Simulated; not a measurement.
## Gd8PC4Cl7: frames of a relaxation, P_Cl, charge +0, atoms relaxed at the host's cell

Level of theory: PBEsol, collinear spin, scalar-relativistic; plane waves to 420 eV (PAW set soft_2), k-mesh 2×2×2.

Positions in Å and forces in eV/Å; free energies count from the last frame.

```
20
Lattice="3.720 -6.443 0.000 -7.440 0.000 0.000 0.000 0.000 -9.629" Properties=species:S:1:pos:R:3:forces:R:3 pbc="T T T" step=1 dE=0.103eV
Gd   -1.860   -1.074   -6.177    0.000    0.000    0.337
Gd    0.000   -4.295   -6.177   -0.211   -0.122   -0.091
Gd   -5.580   -1.074   -6.177    0.000    0.244   -0.091
Gd   -3.720   -4.295   -6.177    0.211   -0.122   -0.091
Gd    0.000   -2.148   -3.453    0.049   -0.028    0.391
Gd    1.860   -5.369   -3.453    0.000    0.057    0.391
Gd   -3.720   -2.148   -3.453   -0.049   -0.028    0.391
Gd   -1.860   -5.369   -3.453    0.000    0.000    0.143
C    -3.720    0.000   -4.815   -0.099    0.057   -0.215
C    -1.860   -3.221   -4.815    0.000   -0.115   -0.215
C    -7.440    0.000   -4.815    0.099    0.057   -0.215
C    -5.580   -3.221   -4.815    0.000    0.000   -0.047
P    -1.860   -1.074   -1.721    0.000    0.000   -0.470
Cl    0.000   -4.295   -1.721    0.061    0.035   -0.045
Cl   -5.580   -1.074   -1.721    0.000   -0.070   -0.045
Cl   -3.720   -4.295   -1.721   -0.061    0.035   -0.045
Cl    0.000   -2.148   -7.908    0.013   -0.008   -0.017
Cl    1.860   -5.369   -7.908    0.000    0.015   -0.017
Cl   -3.720   -2.148   -7.908   -0.013   -0.008   -0.017
Cl   -1.860   -5.369   -7.908    0.000    0.000   -0.035
```

```
20
Lattice="3.720 -6.443 0.000 -7.440 0.000 0.000 0.000 0.000 -9.629" Properties=species:S:1:pos:R:3:forces:R:3 pbc="T T T" step=3 dE=0.034eV
Gd   -1.860   -1.074   -6.143    0.000    0.000    0.213
Gd   -0.012   -4.302   -6.185   -0.078   -0.045   -0.011
Gd   -5.580   -1.060   -6.185    0.000    0.090   -0.011
Gd   -3.708   -4.302   -6.185    0.078   -0.045   -0.011
Gd    0.003   -2.149   -3.434    0.198   -0.114    0.119
Gd    1.860   -5.366   -3.434    0.000    0.228    0.119
Gd   -3.723   -2.149   -3.434   -0.198   -0.114    0.119
Gd   -1.860   -5.369   -3.437    0.000    0.000    0.032
C    -3.730    0.006   -4.818   -0.084    0.048   -0.135
C    -1.860   -3.233   -4.818    0.000   -0.097   -0.135
C    -7.429    0.006   -4.818    0.084    0.048   -0.135
C    -5.580   -3.221   -4.819    0.000    0.000    0.011
P    -1.860   -1.074   -1.811    0.000    0.000   -0.114
Cl    0.007   -4.291   -1.712    0.034    0.020   -0.010
Cl   -5.580   -1.082   -1.712    0.000   -0.040   -0.010
Cl   -3.727   -4.291   -1.712   -0.034    0.020   -0.010
Cl   -0.006   -2.144   -7.903    0.001   -0.001    0.000
Cl    1.860   -5.376   -7.903    0.000    0.001    0.000
Cl   -3.714   -2.144   -7.903   -0.001   -0.001    0.000
Cl   -1.860   -5.369   -7.928    0.000    0.000   -0.030
```

```
20
Lattice="3.720 -6.443 0.000 -7.440 0.000 0.000 0.000 0.000 -9.629" Properties=species:S:1:pos:R:3:forces:R:3 pbc="T T T" step=6 dE=0.000eV
Gd   -1.860   -1.074   -6.086    0.000    0.000    0.004
Gd   -0.026   -4.310   -6.196    0.001    0.001    0.001
Gd   -5.580   -1.044   -6.196    0.000   -0.001    0.001
Gd   -3.694   -4.310   -6.196   -0.001    0.001    0.001
Gd    0.033   -2.167   -3.425   -0.004    0.002   -0.001
Gd    1.860   -5.331   -3.425    0.000   -0.004   -0.001
Gd   -3.753   -2.167   -3.425    0.004    0.002   -0.001
Gd   -1.860   -5.369   -3.434    0.000    0.000    0.001
C    -3.756    0.021   -4.833    0.002   -0.001   -0.002
C    -1.860   -3.263   -4.833    0.000    0.002   -0.002
C    -7.403    0.021   -4.833   -0.002   -0.001   -0.002
C    -5.580   -3.221   -4.806    0.000    0.000   -0.002
P    -1.860   -1.074   -1.894    0.000    0.000    0.003
Cl    0.015   -4.287   -1.698    0.001    0.000    0.002
Cl   -5.580   -1.091   -1.698    0.000   -0.001    0.002
Cl   -3.735   -4.287   -1.698   -0.001    0.000    0.002
Cl   -0.021   -2.136   -7.887   -0.002    0.001   -0.002
Cl    1.860   -5.393   -7.887    0.000   -0.002   -0.002
Cl   -3.699   -2.136   -7.887    0.002    0.001   -0.002
Cl   -1.860   -5.369   -7.957    0.000    0.000   -0.002
```

Caveats: Gd without a U keeps its half-filled shell, but its 4f levels lie too near the Fermi level; open f or d shells may hold a state above the lowest.

Timing: 4 timed runs behind this (inputs of 5 to 20 atoms) needed 10 to 81 s of wall time each, on 8 threads of Arm Neoverse V1. Of these: PBEsol single point (20 atoms), 21 s; PBEsol cell relaxation (5 atoms), 47 s; PBEsol relaxation (20 atoms), 81 s. Launch command: `dft run input.yaml --threads 8 --pin off --max-ram 14336MiB --backend cpu --events-out ev --progress --plain --runs-dir out`. This isn't a like-for-like benchmark. The machines were shared, and the program was a development build.
